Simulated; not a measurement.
## Mg₃ZnO₄: where the heat goes in a short trajectory

The calculation used DFT PBEsol, scalar-relativistic, plane waves, PAW. Cutoff 420 eV, shifted (0.5, 0.5, 0.5 steps) 2×2×2 k-points, Fermi–Dirac smearing of 0.039 eV. The mesh is coarse. No spin polarisation.

16 atoms start on the lattice sites below (V = 158.2 Å³, 1.01 times the source cell's; static pressure -6.89 GPa, largest force component 0.16 eV/Å) with velocities drawn for 450 K; Langevin thermostat aiming at the same temperature, fixed cell, 89 steps of 1 fs.

```
CELL_PARAMETERS angstrom
6.06609 0.00000 0.00000
3.03305 4.29092 -3.03814
3.03305 4.29092 3.03814
ATOMIC_POSITIONS crystal
Mg 0.50000 0.00000 0.00000
Mg 0.50000 0.50000 0.50000
Mg 0.00000 0.00000 0.50000
Mg 0.00000 0.50000 0.00000
Mg 0.50000 0.50000 0.00000
Mg 0.50000 0.00000 0.50000
Zn 0.00000 0.00000 0.00000
Zn 0.00000 0.50000 0.50000
O 0.25318 0.24682 0.24682
O 0.25318 0.74682 0.74682
O 0.74407 0.75000 0.25000
O 0.74407 0.25000 0.75000
O 0.25593 0.75000 0.25000
O 0.25593 0.25000 0.75000
O 0.74682 0.75318 0.75318
O 0.74682 0.25318 0.25318
```

```
t (fs) T (K) kinetic energy (meV/atom) potential energy over the first frame (meV/atom) P with the kinetic part (GPa)
   0.0    422                       54.5                                               0.0                          -6.30
   6.0    382                       49.4                                               6.5                          -5.98
  12.0    259                       33.5                                              22.4                          -5.23
  18.0    168                       21.7                                              39.4                          -4.30
  24.0    112                       14.5                                              48.9                          -3.68
  30.0    137                       17.7                                              46.1                          -3.64
  36.0    232                       30.0                                              36.8                          -3.99
  42.0    332                       42.9                                              28.4                          -4.55
  48.0    346                       44.8                                              26.3                          -5.02
  54.0    321                       41.5                                              30.6                          -5.12
  60.0    252                       32.5                                              35.4                          -4.98
  66.0    287                       37.1                                              35.3                          -4.75
  72.0    289                       37.4                                              33.6                          -4.59
  78.0    272                       35.2                                              35.1                          -4.38
  84.0    233                       30.1                                              38.6                          -4.22
```

T counts 3N degrees of freedom. Means over every step of the second half, not only the rows shown: T = 286 K, kinetic energy 36.9 meV/atom, potential energy 33.7 meV/atom, P = -4.69 GPa.

Q: Does the potential energy follow equipartition for harmonic vibrations?

A: In a harmonic crystal each vibration holds as much potential as kinetic energy on average; T is counted on all 3N degrees of freedom here, and the thermostat also drives the centre of mass, which has no potential energy, so the share is (N − 1)/N of the kinetic energy, 34.6 meV/atom. The run has 33.7, a ratio of 0.97. That is near one, as for a crystal vibrating about its sites. So short a run gives a rough mean. T is still well under the temperature that the thermostat aims for.

Q: Split the rise of pressure into the kinetic part and the rest. Can a thermal Grüneisen parameter be estimated?

A: The program counts the kinetic part as N k_B T/V = 0.40 GPa. The pressure lies 2.20 GPa over the static one in all, so the forces add 1.80 GPa. For a harmonic mode with ω ∝ V^(−γ) and an amplitude that scales with the cell, the forces add (2γ − 2/3)U/V, which needs no equipartition; when U equals the kinetic energy K, this and the kinetic part 2K/(3V) sum to the Mie–Grüneisen γE_th/V. With U = N × 33.7 meV, γ = 1/3 + V ΔP_forces/(2U) = 1.98, for harmonic vibrations a mean over the modes weighted by their potential energy, for uniform scaling of the cell (in a layered or otherwise anisotropic crystal this differs from γ under hydrostatic pressure). Most solids fall between 1 and 3, and tetrahedral, framework and layered ones often lower; anharmonic motion and pressure swings in a cell of 16 atoms make this value uncertain by tenths or more. The mean pressure differs by 0.6 GPa between the two halves of this window, worth 0.5 in γ, so slow motion isn't averaged out and the value is a rough guess.

Wall time of the runs with 16 atoms in the input: PBEsol single point, 1.1 s; PBEsol dynamics run, 61 s. They ran on 4 threads (processor not recorded). Launch command: `dft run input.yaml --threads 4 --pin off --max-ram 5120MiB --backend cpu --events-out ev --progress --plain --runs-dir out`. This isn't a like-for-like benchmark. The program was a development build.
